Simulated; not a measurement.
The system is EuMg2Bi2.

```
CELL_PARAMETERS angstrom
4.77160 0.00000 0.00000
-2.38580 4.13233 0.00000
0.00000 0.00000 7.83650
ATOMIC_POSITIONS crystal
Bi 0.33333 0.66667 0.75008
Bi 0.66667 0.33333 0.24992
Eu 0.00000 0.00000 0.00000
Mg 0.33333 0.66667 0.37240
Mg 0.66667 0.33333 0.62760
```

| Item | Value |
| --- | --- |
| Program | unnamed code |
| Task | relaxation of cell and atoms |
| Functional | PBE |
| Potentials or basis | built-in PAW |
| Cutoff | 420 eV (not typed: the program's choice for these potentials) |
| k mesh | 7 × 7 × 4 |
| Occupations | fermi-dirac, width 0.05 eV |
| Spin | collinear spin, ferromagnetic start |
| Starting moments | [0.0, 0.0, 7.0, 0.0, 0.0] μB |

At the start: volume 30.90 Å³/atom.

**Question.** How do energy, volume and symmetry change on relaxing?

**Answer.** It ends after 5 steps and the volume is 31.77 Å³/atom (+2.8 %); space group P-3m1 (No. 164, to 0.05 Å); moment 6.99 μB per cell.

Step by step:
```tsv
step	energy change (eV)	largest force (eV/Å)	volume (Å³)
1	0.0000	0.1746	154.52
2	-0.0186	0.1000	159.36
3	-0.0207	0.0116	159.12
4	-0.0208	0.0021	158.84
5	-0.0217	0.0022	158.84
```

Final structure:
```cif
data_structure
_symmetry_space_group_name_H-M 'P 1'
_symmetry_Int_Tables_number 1
_cell_length_a 4.8373
_cell_length_b 4.8373
_cell_length_c 7.8386
_cell_angle_alpha 90.000
_cell_angle_beta 90.000
_cell_angle_gamma 120.000
_cell_volume 158.84
loop_
_atom_site_label
_atom_site_type_symbol
_atom_site_fract_x
_atom_site_fract_y
_atom_site_fract_z
_atom_site_occupancy
Bi1 Bi 0.33333 0.66667 0.75361 1
Bi2 Bi 0.66667 0.33333 0.24639 1
Eu1 Eu 0.00000 0.00000 0.00000 1
Mg1 Mg 0.33333 0.66667 0.37111 1
Mg2 Mg 0.66667 0.33333 0.62889 1
```

Caveat: the plane-wave basis is chosen anew once the cell has moved, so the energies of steps on either side of that aren't comparable; without U or exact exchange the f levels are misplaced, which can shift volumes.

Timing: the PBE cell relaxation behind this (5 atoms in its input) took 23 s of wall time on 2 threads of AMD EPYC 9R45 (Zen 5), with a peak memory of 0.72 GiB. Command: `dft run input.yaml --threads 2 --pin off --max-ram 5632MiB --backend cpu --events-out ev --progress --plain --runs-dir out`. The host was shared, so the time is rough. The program was a development build.
